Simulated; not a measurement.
# Forms of Al2Cu: one energy to predict

Computed with DFT PBE, scalar-relativistic, plane waves, PAW. All cells share a 420 eV cutoff and Γ-centred k meshes spaced at most about 0.3 Å⁻¹ (about 0.25 or finer for metals, 2π included). No spin polarisation.

These are static total energies at zero pressure. Rows are sorted by volume; energies count from the lowest form computed. Coordination counts all near atoms (those within 1.25 times the shortest distance at each site; a plus sign parts nearer from farther groups). The table shows 5 of 11 forms computed.

| row | form | source | atoms | coordination | V (Å³/atom) | gap on mesh (eV) | ΔE (meV/atom) |
| --- | --- | --- | --- | --- | --- | --- | --- |
| 1 | P-3m1 | invented | 3 | Al 12, Cu 6+6 | 14.8 | 0 | 85 |
| 2 | P6_3/mmc | invented | 6 | Al 12, Cu 6+6 | 14.8 | 0 | 82 |
| 3 | P-3m1 | invented | 6 | Al 12, Cu 12 | 14.8 | 0 | ? |
| 4 | fluorite type, Fm-3m | Materials Project, symmetry changed | 3 | Al 4+6, Cu 8 | 16.1 | 0 | 0 |
| 5 | P4/mmm | Materials Project | 3 | Al 4+6, Cu 8+2 | 16.3 | 0 | 156 |

The cell of row 3:

```xyz
6
Lattice="2.7871 0.0000 0.0000 -1.3935 2.4137 0.0000 0.0000 0.0000 13.2398" Properties=species:S:1:pos:R:3 pbc="T T T"
Al    0.0000    1.6091    3.0195
Al    0.0000    1.6091    7.8393
Al    1.3935    0.8046    5.4005
Al    1.3935    0.8046   10.2203
Cu    0.0000    1.6091   12.2335
Cu    1.3935    0.8046    1.0062
```

Question: Estimate the missing energy, and say where the row ranks.

Answer: 179 meV/atom, which puts it above row 5, the highest in the table. Counting all near atoms, row 3 has Al 12, Cu 12 and the lowest form (row 4) has Al 4+6, Cu 8.

The Crystallography Open Database (COD) lists a cell that the form in I4/mcm (No. 140) matches; that form lies 23 meV/atom higher at this level, which the functional's error, temperature or pressure may reverse in nature.

The k mesh leaves some 4 meV/atom of noise in the energy of each metallic cell. Cells relaxed within their symmetry can be saddle points. Some structure types and database cells were kept out of the candidates from the start, so a known form may be missing.
